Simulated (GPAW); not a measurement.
# Ti2Co (Fd-3m) in GPAW: settings compared

One crystal, Ti2Co, is run at these levels: PBEsol, PBEsol+D3, PBEsol+D3(BJ); tasks: relaxation of cell and atoms.

All numbers are computed with GPAW 26.7.0; they aren't measurements. Logs are shortened: lines on timing, memory, paths and dates and some standing lists are left out, and cuts for length are marked. The log counts tension as positive stress, the text compression.

### Step 1. The structure

It takes space group Fd-3m (No. 227, cubic). The conventional cell has a = 6.730 Å, b = 6.730 Å, c = 6.730 Å, α = 90.00°, β = 90.00°, γ = 90.00°. Co (site symmetry -43m) is surrounded by 12 Ti at 2.79 Å and 4 Co at 2.91 Å. Around Ti (site symmetry -3m) lie 6 Ti at 2.38 Å.

### Step 2. Relaxation of cell and atoms, PBEsol, collinear spin, ferromagnetic start

Contents of run.py:

```python
from ase import Atoms
from ase.filters import FrechetCellFilter
from ase.io import write
from ase.optimize import BFGS
from gpaw import GPAW, PW, setup_paths

setup_paths.insert(0, '.')

atoms = Atoms(['Co', 'Co', 'Ti', 'Ti', 'Ti', 'Ti'],
              cell=[[0.0, 3.365, 3.365],
                    [3.365, 0.0, 3.365],
                    [3.365, 3.365, 0.0]],
              scaled_positions=[[0.75, 0.75, 0.75],
                                [0.5, 0.5, 0.5],
                                [0.125, 0.625, 0.125],
                                [0.125, 0.125, 0.625],
                                [0.625, 0.125, 0.125],
                                [0.125, 0.125, 0.125]],
              pbc=True)
atoms.set_initial_magnetic_moments([2.0, 2.0, 1.0, 1.0, 1.0, 1.0])

calc = GPAW(mode=PW(600),
            xc='PBEsol',
            kpts={'size': (5, 5, 5), 'gamma': True},
            occupations={'name': 'fermi-dirac', 'width': 0.05},
            nbands=61,
            convergence={'density': 1e-05, 'forces': 0.0001},
            maxiter=150,
            txt='gpaw.txt')
atoms.calc = calc
opt = BFGS(FrechetCellFilter(atoms), trajectory='relax.traj', logfile='-')
done = opt.run(fmax=0.02, steps=60)
calc.write('gs.gpw')
write('result.traj', atoms)
print('Converged:', done)
print('Cell:', atoms.cell.cellpar().round(4))
print('Volume:', round(atoms.get_volume(), 4))
print(atoms.get_scaled_positions().round(5))
```

Potentials or basis: PAW data sets generated in the run's folder for this functional, pw.

The run is started by

```bash
> gpaw-setup -f PBEsol Co Ti
> OMP_NUM_THREADS=1 python run.py
```

gpaw.txt:

```text
__  _  _
 | _ |_)|_||  |
 |__||  | ||/\| - 26.7.0

Input parameters:
  mode=PW(ecut=600.0),
  convergence={'density': 1e-05, 'forces': 0.0001},
  kpts=MonkhorstPack(size=(5, 5, 5), gamma=True),
  maxiter=150,
  nbands=61,
  occupations=Occupations(name='fermi-dirac', width=0.05),
  xc=XC(name='PBEsol')

Diagonalizing LCAO Hamiltonian
Converting LCAO to pw mode

                    Co

               Co
        Ti
           Ti
            Ti
       Ti

Atoms  # Å, Bohr magnetons
|   | symbol |        x |        y |        z |    initial magnetic moments |
|---|--------|----------|----------|----------|-----------------------------|
| 0 |     Co | 5.047500 | 5.047500 | 5.047500 | ( 0.0000,  0.0000,  2.0000) |
| 1 |     Co | 3.365000 | 3.365000 | 3.365000 | ( 0.0000,  0.0000,  2.0000) |
| 2 |     Ti | 2.523750 | 0.841250 | 2.523750 | ( 0.0000,  0.0000,  1.0000) |
| 3 |     Ti | 2.523750 | 2.523750 | 0.841250 | ( 0.0000,  0.0000,  1.0000) |
| 4 |     Ti | 0.841250 | 2.523750 | 2.523750 | ( 0.0000,  0.0000,  1.0000) |
| 5 |     Ti | 0.841250 | 0.841250 | 0.841250 | ( 0.0000,  0.0000,  1.0000) |

Unit cell  # Å
| periodic |        x |        y |        z |  lengths |    angles |
|----------|----------|----------|----------|----------|-----------|
|      yes | 0.000000 | 3.365000 | 3.365000 | 4.758829 | 60.000000 |
|      yes | 3.365000 | 0.000000 | 3.365000 | 4.758829 | 60.000000 |
|      yes | 3.365000 | 3.365000 | 0.000000 | 4.758829 | 60.000000 |

Number of symmetries: 24
Symmetry operations  # r_c * U_cc + t_c -> r_c
|    | kind |            matrix            |
|----|------|------------------------------|
|  0 |  E   |  1, 0, 0,  0, 1, 0,  0, 0, 1 |
|  1 |  σ   |  1, 0, 0,  0, 0, 1,  0, 1, 0 |
|  2 |  σ   |  1, 0,-1,  0, 1,-1,  0, 0,-1 |
|  3 |  C3  |  1, 0,-1,  0, 0,-1,  0, 1,-1 |
|  4 |  C3  |  1,-1, 0,  0,-1, 1,  0,-1, 0 |
|  5 |  σ   |  1,-1, 0,  0,-1, 0,  0,-1, 1 |
|  6 |  σ   |  0, 1, 0,  1, 0, 0,  0, 0, 1 |
|  7 |  C3  |  0, 1, 0,  0, 0, 1,  1, 0, 0 |
|  8 |  C2  |  0, 1,-1,  1, 0,-1,  0, 0,-1 |
|  9 |  S4  |  0, 1,-1,  0, 0,-1,  1, 0,-1 |
| 10 |  C3  |  0, 0, 1,  1, 0, 0,  0, 1, 0 |
| 11 |  σ   |  0, 0, 1,  0, 1, 0,  1, 0, 0 |
| 12 |  S4  |  0, 0,-1,  1, 0,-1,  0, 1,-1 |
| 13 |  C3  |  0, 0,-1,  0, 1,-1,  1, 0,-1 |
[... 150 lines left out ...]
|iter:   5| |  -43.320133 | -1.76 | -1.16 |      |  +5.0102|
|iter:   6| |  -43.425179 | -2.94 | -1.43 |      |  +4.4446|
|iter:   7| |  -43.513166 | -2.76 | -1.38 |      |  +3.0871|
|iter:   8| |  -43.526321 | -2.85 | -1.70 |      |  +2.1709|
|iter:   9| |  -43.749549 | -2.78 | -1.96 |      |  +1.6813|
|iter:  10| |  -43.535863 | -2.92 | -1.52 |      |  +1.5680|
|iter:  11| |  -43.546463 | -3.77 | -2.03 |      |  +1.3765|
|iter:  12| |  -43.553778c| -3.52 | -2.13 |      |  +1.2959|
|iter:  13| |  -43.555636c| -3.79 | -2.52 |      |  +1.2083|
|iter:  14| |  -43.556016c| -4.47 | -2.68 |      |  +1.2061|
|iter:  15| |  -43.556836c| -4.74 | -2.94 |      |  +1.2531|
|iter:  16| |  -43.557239c| -5.01 | -3.03 |      |  +1.3026|
|iter:  17| |  -43.557503c| -5.07 | -3.26 |      |  +1.3469|
|iter:  18| |  -43.557655c| -6.35 | -3.59 |      |  +1.3563|
|iter:  19| |  -43.557650c| -6.84 | -3.90 |      |  +1.3621|
|iter:  20| |  -43.557648c| -7.63c| -4.34 |      |  +1.3609|
|iter:  21| |  -43.557651c| -7.62c| -4.78 |      |  +1.3612|
|iter:  22| |  -43.557653c| -8.33c| -5.18c|      |  +1.3615|
|iter:  23| |  -43.557653c| -8.59c| -5.63c|-3.82 |  +1.3615|
|iter:  24| |  -43.557654c| -8.82c| -5.47c|-5.02c|  +1.3616|

Converged in 24 steps
Energy contributions relative to reference atoms: (reference = -168528.711575)

Energy contributions:
  Kinetic:          57.971644
  Coulomb:         -38.591521
  Zero:             -0.369237
  External:          0.000000
  Xc:              -62.529970
  Entropy:          -0.077139
  Spinorbit:         0.000000
  ----------------------------
  Free energy:     -43.596223
  Extrapolated:    -43.557654
[... 69 lines left out ...]
Atoms  # Å, Bohr magnetons
|   | symbol |        x |        y |        z |    initial magnetic moments |
|---|--------|----------|----------|----------|-----------------------------|
| 0 |     Co | 5.063076 | 5.063076 | 5.063076 | ( 0.0000,  0.0000,  0.5645) |
| 1 |     Co | 3.375384 | 3.375384 | 3.375384 | ( 0.0000,  0.0000,  0.5643) |
| 2 |     Ti | 2.531538 | 0.843846 | 2.531538 | ( 0.0000,  0.0000,  0.0611) |
| 3 |     Ti | 2.531538 | 2.531538 | 0.843846 | ( 0.0000,  0.0000,  0.0611) |
| 4 |     Ti | 0.843846 | 2.531538 | 2.531538 | ( 0.0000,  0.0000,  0.0611) |
| 5 |     Ti | 0.843846 | 0.843846 | 0.843846 | ( 0.0000,  0.0000,  0.0611) |

Unit cell  # Å
| periodic |        x |        y |         z |  lengths |    angles |
|----------|----------|----------|-----------|----------|-----------|
|      yes | 0.000000 | 3.375384 |  3.375384 | 4.773514 | 60.000000 |
|      yes | 3.375384 | 0.000000 |  3.375384 | 4.773514 | 60.000000 |
|      yes | 3.375384 | 3.375384 | -0.000000 | 4.773514 | 60.000000 |

Number of symmetries: 24
Symmetry operations  # r_c * U_cc + t_c -> r_c
|    | kind |            matrix            |
|----|------|------------------------------|
|  0 |  E   |  1, 0, 0,  0, 1, 0,  0, 0, 1 |
|  1 |  σ   |  1, 0, 0,  0, 0, 1,  0, 1, 0 |
|  2 |  σ   |  1, 0,-1,  0, 1,-1,  0, 0,-1 |
|  3 |  C3  |  1, 0,-1,  0, 0,-1,  0, 1,-1 |
|  4 |  C3  |  1,-1, 0,  0,-1, 1,  0,-1, 0 |
|  5 |  σ   |  1,-1, 0,  0,-1, 0,  0,-1, 1 |
|  6 |  σ   |  0, 1, 0,  1, 0, 0,  0, 0, 1 |
|  7 |  C3  |  0, 1, 0,  0, 0, 1,  1, 0, 0 |
|  8 |  C2  |  0, 1,-1,  1, 0,-1,  0, 0,-1 |
|  9 |  S4  |  0, 1,-1,  0, 0,-1,  1, 0,-1 |
| 10 |  C3  |  0, 0, 1,  1, 0, 0,  0, 1, 0 |
| 11 |  σ   |  0, 0, 1,  0, 1, 0,  1, 0, 0 |
| 12 |  S4  |  0, 0,-1,  1, 0,-1,  0, 1,-1 |
| 13 |  C3  |  0, 0,-1,  0, 1,-1,  1, 0,-1 |
[... 260 lines left out ...]
Atoms  # Å, Bohr magnetons
|   | symbol |        x |        y |        z |    initial magnetic moments |
|---|--------|----------|----------|----------|-----------------------------|
| 0 |     Co | 5.211539 | 5.211539 | 5.211539 | ( 0.0000,  0.0000,  0.5944) |
| 1 |     Co | 3.474359 | 3.474359 | 3.474359 | ( 0.0000,  0.0000,  0.5944) |
| 2 |     Ti | 2.605770 | 0.868589 | 2.605770 | ( 0.0000,  0.0000,  0.0627) |
| 3 |     Ti | 2.605770 | 2.605770 | 0.868589 | ( 0.0000,  0.0000,  0.0627) |
| 4 |     Ti | 0.868589 | 2.605770 | 2.605770 | ( 0.0000,  0.0000,  0.0627) |
| 5 |     Ti | 0.868589 | 0.868589 | 0.868589 | ( 0.0000,  0.0000,  0.0627) |

Unit cell  # Å
| periodic |        x |        y |        z |  lengths |    angles |
|----------|----------|----------|----------|----------|-----------|
|      yes | 0.000000 | 3.474359 | 3.474359 | 4.913486 | 60.000000 |
|      yes | 3.474359 | 0.000000 | 3.474359 | 4.913486 | 60.000000 |
|      yes | 3.474359 | 3.474359 | 0.000000 | 4.913486 | 60.000000 |

Number of symmetries: 24
Symmetry operations  # r_c * U_cc + t_c -> r_c
|    | kind |            matrix            |
|----|------|------------------------------|
|  0 |  E   |  1, 0, 0,  0, 1, 0,  0, 0, 1 |
|  1 |  σ   |  1, 0, 0,  0, 0, 1,  0, 1, 0 |
|  2 |  σ   |  1, 0,-1,  0, 1,-1,  0, 0,-1 |
|  3 |  C3  |  1, 0,-1,  0, 0,-1,  0, 1,-1 |
|  4 |  C3  |  1,-1, 0,  0,-1, 1,  0,-1, 0 |
|  5 |  σ   |  1,-1, 0,  0,-1, 0,  0,-1, 1 |
|  6 |  σ   |  0, 1, 0,  1, 0, 0,  0, 0, 1 |
|  7 |  C3  |  0, 1, 0,  0, 0, 1,  1, 0, 0 |
|  8 |  C2  |  0, 1,-1,  1, 0,-1,  0, 0,-1 |
|  9 |  S4  |  0, 1,-1,  0, 0,-1,  1, 0,-1 |
| 10 |  C3  |  0, 0, 1,  1, 0, 0,  0, 1, 0 |
| 11 |  σ   |  0, 0, 1,  0, 1, 0,  1, 0, 0 |
| 12 |  S4  |  0, 0,-1,  1, 0,-1,  0, 1,-1 |
| 13 |  C3  |  0, 0,-1,  0, 1,-1,  1, 0,-1 |
[... 253 lines left out ...]
Atoms  # Å, Bohr magnetons
|   | symbol |        x |        y |        z |    initial magnetic moments |
|---|--------|----------|----------|----------|-----------------------------|
| 0 |     Co | 5.227752 | 5.227752 | 5.227752 | ( 0.0000,  0.0000,  0.8655) |
| 1 |     Co | 3.485168 | 3.485168 | 3.485168 | ( 0.0000,  0.0000,  0.8655) |
| 2 |     Ti | 2.613877 | 0.871291 | 2.613877 | ( 0.0000,  0.0000,  0.0491) |
| 3 |     Ti | 2.613877 | 2.613877 | 0.871291 | ( 0.0000,  0.0000,  0.0491) |
| 4 |     Ti | 0.871291 | 2.613877 | 2.613877 | ( 0.0000,  0.0000,  0.0491) |
| 5 |     Ti | 0.871291 | 0.871291 | 0.871291 | ( 0.0000,  0.0000,  0.0491) |

Unit cell  # Å
| periodic |        x |         y |         z |  lengths |    angles |
|----------|----------|-----------|-----------|----------|-----------|
|      yes | 0.000000 |  3.485168 |  3.485168 | 4.928772 | 60.000000 |
|      yes | 3.485168 | -0.000000 |  3.485168 | 4.928772 | 60.000000 |
|      yes | 3.485168 |  3.485168 | -0.000000 | 4.928772 | 60.000000 |

Number of symmetries: 24
Symmetry operations  # r_c * U_cc + t_c -> r_c
|    | kind |            matrix            |
|----|------|------------------------------|
|  0 |  E   |  1, 0, 0,  0, 1, 0,  0, 0, 1 |
|  1 |  σ   |  1, 0, 0,  0, 0, 1,  0, 1, 0 |
|  2 |  σ   |  1, 0,-1,  0, 1,-1,  0, 0,-1 |
|  3 |  C3  |  1, 0,-1,  0, 0,-1,  0, 1,-1 |
|  4 |  C3  |  1,-1, 0,  0,-1, 1,  0,-1, 0 |
|  5 |  σ   |  1,-1, 0,  0,-1, 0,  0,-1, 1 |
|  6 |  σ   |  0, 1, 0,  1, 0, 0,  0, 0, 1 |
|  7 |  C3  |  0, 1, 0,  0, 0, 1,  1, 0, 0 |
|  8 |  C2  |  0, 1,-1,  1, 0,-1,  0, 0,-1 |
|  9 |  S4  |  0, 1,-1,  0, 0,-1,  1, 0,-1 |
| 10 |  C3  |  0, 0, 1,  1, 0, 0,  0, 1, 0 |
| 11 |  σ   |  0, 0, 1,  0, 1, 0,  1, 0, 0 |
| 12 |  S4  |  0, 0,-1,  1, 0,-1,  0, 1,-1 |
| 13 |  C3  |  0, 0,-1,  0, 1,-1,  1, 0,-1 |
[... 233 lines left out ...]
Forces  # eV/Ang
|        x |        y |        z |
|----------|----------|----------|
| -0.00000 |  0.00000 | -0.00000 |  # Co   0
|  0.00000 |  0.00000 | -0.00000 |  # Co   1
| -0.00002 |  0.00002 | -0.00002 |  # Ti   2
| -0.00002 | -0.00002 |  0.00002 |  # Ti   3
|  0.00002 | -0.00002 | -0.00002 |  # Ti   4
|  0.00002 |  0.00002 |  0.00002 |  # Ti   5

# Writing to gs.gpw (mode='')
```

It took 12 min on 1 thread of Intel Xeon Platinum 8259CL at 2.50GHz (Skylake/Cascade Lake), shared host; peak memory 0.38 GiB.

Results:

| Quantity | Value |
| --- | --- |
| Free energy | -44.0540 eV |
| Relaxed volume | 14.11 Å³/atom |
| Relaxed cell | a = 4.929 Å, b = 4.929 Å, c = 4.929 Å, α = 60.00°, β = 60.00°, γ = 60.00° |
| Space group after relaxing (to 0.05 Å) | Fd-3m (No. 227) |
| Energy gained by relaxing | 75.3 meV/atom |
| Ionic steps | 4 |
| Pressure after relaxing | 0.1 GPa |
| Band gap on the k mesh | none (metal or under the smearing width) |
| Net moment | 1.86 μB per cell |
| Site moments | Co +0.90; Ti +0.04 μB |

Step by step:
| step | energy change (eV) | largest force (eV/Å) | pressure (GPa) | volume (Å³) |
| --- | --- | --- | --- | --- |
| 1 | 0.0000 | 0.0000 | 16.32 | 76.21 |
| 2 | -0.0730 | 0.0000 | 14.62 | 76.91 |
| 3 | -0.4428 | 0.0000 | 1.30 | 83.88 |
| 4 | -0.4521 | 0.0000 | 0.15 | 84.66 |

Final structure:
```yaml
crystal:
  lattice:
    - [0.00000, 3.48517, 3.48517]
    - [3.48517, 0.00000, 3.48517]
    - [3.48517, 3.48517, 0.00000]
  atoms:
    - { symbol: Co, position: [0.75000, 0.75000, 0.75000] }
    - { symbol: Co, position: [0.50000, 0.50000, 0.50000] }
    - { symbol: Ti, position: [0.12500, 0.62500, 0.12500] }
    - { symbol: Ti, position: [0.12500, 0.12500, 0.62500] }
    - { symbol: Ti, position: [0.62500, 0.12500, 0.12500] }
    - { symbol: Ti, position: [0.12500, 0.12500, 0.12500] }
```

Caveat: each step starts from the last one's moments, so a moment once lost doesn't come back; the real-space grid changes only in steps as the cell moves. Zero-point motion and thermal expansion aren't in these numbers.

[end of part 1 of 2]
